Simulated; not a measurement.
Input, command and steps of a relaxation.

```yaml
crystal:
  lattice:
    - [10.3, 0.0, 0.0]
    - [0.0, 9.3, 0.0]
    - [0.0, 0.0, 5.0141643411]
  atoms:
    - { symbol: Sn, position: [0.439148491, 0.5, 0.0], spin: 0.5 }
    - { symbol: Sb, position: [0.560851509, 0.5, 0.5], spin: 0.5 }
basis:
  ecutwfc: 420
kpoints:
  mp_grid: { grid: [1, 1, 13] }
hamiltonian:
  xc: pbe
scf:
  occupations: { method: gaussian, width: 0.05 }
output:
  forces: true
  stress: true
  eigenvalues: true
  populations: true
  write_density: true
  write_potential: true
  elf: true
  volumetric_format: npy
magnetization:
  spin_polarized: true
relax:
  adjacent_minimum: "off"
  f_tol: 0.01
  max_steps: 45
  cell: { fix: [a, b, alpha, beta, gamma], stress_tol: 0.03 }
```

```bash
dft run input.yaml --threads 2 --pin off --max-ram 5120MiB --backend cpu --events-out ev --progress --plain --runs-dir out
```

The calculation used an electronic-structure code, DFT PBE, scalar-relativistic, plane waves, PAW.

Of 9 frames 9 are shown, positions in Å and forces in eV/Å; the SCF threshold varies from step to step. Steps run on the plane waves of an earlier cell, with a Pulay correction in the pressure. The basis is chosen afresh for the last frame, the zero of the energies, and can be on the way; energy and pressure step there, also at an unchanged geometry.

```xyz
2
Lattice="10.3000 0.0000 0.0000 0.0000 9.3000 0.0000 0.0000 0.0000 5.0142" Properties=species:S:1:pos:R:3:forces:R:3 pbc="T T T" step=1 free_energy_over_end_meV_per_atom=157.45 pressure_GPa=-0.23
Sn    4.5232    4.6500    0.0000   -0.4320    0.0000    0.0000
Sb    5.7768    4.6500    2.5071    0.4320    0.0000    0.0000
2
Lattice="10.3000 0.0000 0.0000 0.0000 9.3000 0.0000 0.0000 0.0000 4.7705" Properties=species:S:1:pos:R:3:forces:R:3 pbc="T T T" step=2 free_energy_over_end_meV_per_atom=67.71 pressure_GPa=-0.48
Sn    4.3437    4.6500    0.0000    0.4240    0.0000    0.0000
Sb    5.9563    4.6500    2.3852   -0.4240    0.0000    0.0000
2
Lattice="10.3000 0.0000 0.0000 0.0000 9.3000 0.0000 0.0000 0.0000 4.5394" Properties=species:S:1:pos:R:3:forces:R:3 pbc="T T T" step=3 free_energy_over_end_meV_per_atom=18.34 pressure_GPa=-0.32
Sn    4.3038    4.6500    0.0000    0.4670    0.0000    0.0000
Sb    5.9962    4.6500    2.2697   -0.4670    0.0000    0.0000
2
Lattice="10.3000 0.0000 0.0000 0.0000 9.3000 0.0000 0.0000 0.0000 4.3464" Properties=species:S:1:pos:R:3:forces:R:3 pbc="T T T" step=4 free_energy_over_end_meV_per_atom=7.36 pressure_GPa=0.24
Sn    4.3443    4.6500    0.0000   -0.3480    0.0000    0.0000
Sb    5.9557    4.6500    2.1732    0.3480    0.0000    0.0000
2
Lattice="10.3000 0.0000 0.0000 0.0000 9.3000 0.0000 0.0000 0.0000 4.4384" Properties=species:S:1:pos:R:3:forces:R:3 pbc="T T T" step=5 free_energy_over_end_meV_per_atom=0.39 pressure_GPa=0.01
Sn    4.3378    4.6500    0.0000   -0.0600    0.0000    0.0000
Sb    5.9622    4.6500    2.2192    0.0600    0.0000    0.0000
2
Lattice="10.3000 0.0000 0.0000 0.0000 9.3000 0.0000 0.0000 0.0000 4.4085" Properties=species:S:1:pos:R:3:forces:R:3 pbc="T T T" step=6 free_energy_over_end_meV_per_atom=-0.48 pressure_GPa=0.01
Sn    4.3243    4.6500    0.0000   -0.0280    0.0000    0.0000
Sb    5.9757    4.6500    2.2042    0.0280    0.0000    0.0000
2
Lattice="10.3000 0.0000 0.0000 0.0000 9.3000 0.0000 0.0000 0.0000 4.3953" Properties=species:S:1:pos:R:3:forces:R:3 pbc="T T T" step=7 free_energy_over_end_meV_per_atom=-0.56 pressure_GPa=0.01
Sn    4.3168    4.6500    0.0000    0.0170    0.0000    0.0000
Sb    5.9832    4.6500    2.1977   -0.0170    0.0000    0.0000
2
Lattice="10.3000 0.0000 0.0000 0.0000 9.3000 0.0000 0.0000 0.0000 4.4012" Properties=species:S:1:pos:R:3:forces:R:3 pbc="T T T" step=8 free_energy_over_end_meV_per_atom=-0.56 pressure_GPa=0.01
Sn    4.3204    4.6500    0.0000   -0.0080    0.0000    0.0000
Sb    5.9796    4.6500    2.2006    0.0080    0.0000    0.0000
2
Lattice="10.3000 0.0000 0.0000 0.0000 9.3000 0.0000 0.0000 0.0000 4.4012" Properties=species:S:1:pos:R:3:forces:R:3 pbc="T T T" step=9 free_energy_over_end_meV_per_atom=0.00 pressure_GPa=0.01
Sn    4.3204    4.6500    0.0000   -0.0090    0.0000    0.0000
Sb    5.9796    4.6500    2.2006    0.0090    0.0000    0.0000
```

The run took 120 s on 2 threads of Arm Neoverse V1, with other jobs on the host, peak memory 0.67 GiB.

Spin-orbit coupling is left out, which matters for the bands of heavy elements.